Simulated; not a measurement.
## Debugging a calculation of NaInO₂

Intended: NaInO₂, PBE, plane waves and PAW. The input:

```yaml
crystal:
  lattice:
    - [0.8587892088, 0.4958221809, 2.8713813857]
    - [-0.8587892088, 0.4958221809, 2.8713813857]
    - [0.0, -0.9916443618, 2.8713813857]
  atoms:
    - { symbol: Na, position: [0.5, 0.5, 0.5] }
    - { symbol: In, position: [0.0, 0.0, 0.0] }
    - { symbol: O, position: [0.73844513, 0.73844513, 0.73844513] }
    - { symbol: O, position: [0.26155487, 0.26155487, 0.26155487] }
basis:
  ecutwfc: 420
kpoints:
  mp_grid: { grid: [12, 12, 12] }
hamiltonian:
  xc: pbe
scf:
  occupations: { method: gaussian, width: 0.1 }
output:
  forces: true
  stress: true
  eigenvalues: true
```

From the log (HF is the Harris–Foulkes energy, dr2 the density residual in eV):

```text
basis.fft_grid_basis auto: the FFT boxes are laid along the combinations [[1, 0, -1], [0, 1, -1], [0, 0, 1]] of the cell's own vectors, 1.718, 1.718 and 3.038 Å long. The dense box has 15×15×24 points. Along the cell's own vectors, as sized, it would have 24×24×24, 2.56 times as many. Of the 12 symmetry operations that the crystal satisfies within crystal.symmetry.tolerance (time reversal apart …
Pseudopotential: Na, paw, valence charge 9, recommended cutoff 420 eV (normal)
Pseudopotential: In, paw, valence charge 13, recommended cutoff 420 eV (normal)
Pseudopotential: O, paw, valence charge 6, recommended cutoff 420 eV (normal)
Crystal: 4 atoms, lattice volume = 7.336 Å³
Basis set: ecut = 420 eV, 141 PW (Γ), FFT grids on a1−a3, a2−a3, a3, exchange–correlation on 30×30×48 points (8 copies of the dense FFT grid, shifted against one another)
Bands: 21, of which v1, the nominal top of the filled ones, is band 17 counted from 1 (16 counted from 0)
Symmetry: 12 space group operations
Space group: R-3m (ITA 166), of the structure as read, at distance tolerance 1.9e-5 Å
k-points: 189 of 1728
Initial density: superposition of atomic densities, corrected by the library's trained network
SCF iter   1: HF=-7964.418297 eV  Δρ=2.30e0  dr2=3.01e2
SCF iter   2: HF=-7883.331481 eV  Δρ=8.06e-1  dr2=3.11e1
SCF iter   3: HF=-7870.910476 eV  Δρ=1.55e-1  dr2=4.48e-1
SCF iter   4: HF=-7870.591190 eV  Δρ=4.83e-2  dr2=4.25e-2
   ...
SCF iter   7: HF=-7870.584270 eV  Δρ=4.03e-4  dr2=5.26e-6
SCF iter   8: HF=-7870.584267 eV  Δρ=6.97e-5  dr2=1.52e-7
SCF iter   9: F=-7870.584267 eV  HF=-7870.584267 eV  Δρ=1.73e-5  dr2=1.20e-8
Error: refused after 9 iterations: one_centre_occupation = 4.43e0 (threshold 2.00e0); read on the Na atom at site 0 (counted from 0), in its partial waves of l = 1. The loop had accepted its state. The figure is how many electrons the atom's PAW partial-wave expansion lays in one spin orbital inside its sphere …
```

Problem. What is the cause?
A. An unconverged density accepted at the iteration limit
B. Two atoms' positions swapped
C. A total moment locked at a wrong value
D. Lattice vectors converted from bohr twice
E. An atom listed twice

Solution. D. Every length is 0.529 of its true value, so the cell is crushed to 15 % of its volume. The cure is the vectors in angstrom.

The change to the input (which also takes the smearing of the reference run):

```diff
 crystal:
   lattice:
-    - [0.8587892088, 0.4958221809, 2.8713813857]
-    - [-0.8587892088, 0.4958221809, 2.8713813857]
-    - [0.0, -0.9916443618, 2.8713813857]
+    - [1.6228770502, 0.9369685018, 5.4261265809]
+    - [-1.6228770502, 0.9369685018, 5.4261265809]
+    - [0.0, -1.8739370036, 5.4261265809]
 scf:
-  occupations: { method: gaussian, width: 0.1 }
+  occupations: { method: gaussian, width: 0.02 }
```

With the mended input the run converges and gives a pressure of 4.94 GPa, a largest force of 0.207 eV/Å, a gap on the mesh of 2.12 eV.

Cost: of two timed runs behind this (inputs of 4 atoms; 1 unconverged or failed), the shorter lasted 8.3 s of wall time and the longer 10 s, on 2 threads (processor not recorded). The program was a development build.
